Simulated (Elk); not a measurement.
CuCl:

```
Cu Cl
1.0
     3.91000    0.00000    0.00000
    -1.95500    3.38616    0.00000
     0.00000    0.00000    6.42000
Cu Cl
2 2
Cartesian
  1.9550 1.1287 3.2100
  0.0000 2.2574 0.0000
  1.9550 1.1287 5.6817
  0.0000 2.2574 2.4717
```

Base run:

| Item | Value |
| --- | --- |
| Program | Elk 11.2.3 (patched build) |
| Functional | TB-mBJ |
| Potentials or basis | APW+lo |
| rgkmax | 8 |
| k mesh | 8 × 8 × 4 |
| Occupations | fermi-dirac, width 0.05 eV |
| Spin | no spin polarisation |

Its results: band gap on the k mesh 1.65 eV, direct.

Question: The run is repeated on the same cell with these changes: functional from TB-mBJ to LDA. What comes out?

Answer: Band gap on the k mesh 0.30 eV, direct.

Caveats: some core charge leaks from the spheres; this is a model potential without an energy functional, so only levels have meaning (some runs).

Wall-clock times with 4 atoms in the input: LDA band structure, 45 s; TB-mBJ band structure, 4.5 min. They ran on 8 threads of Arm Neoverse V2. Launch command: `OMP_NUM_THREADS=8 elk`. This isn't a like-for-like benchmark. The hosts were shared, so the times are rough.
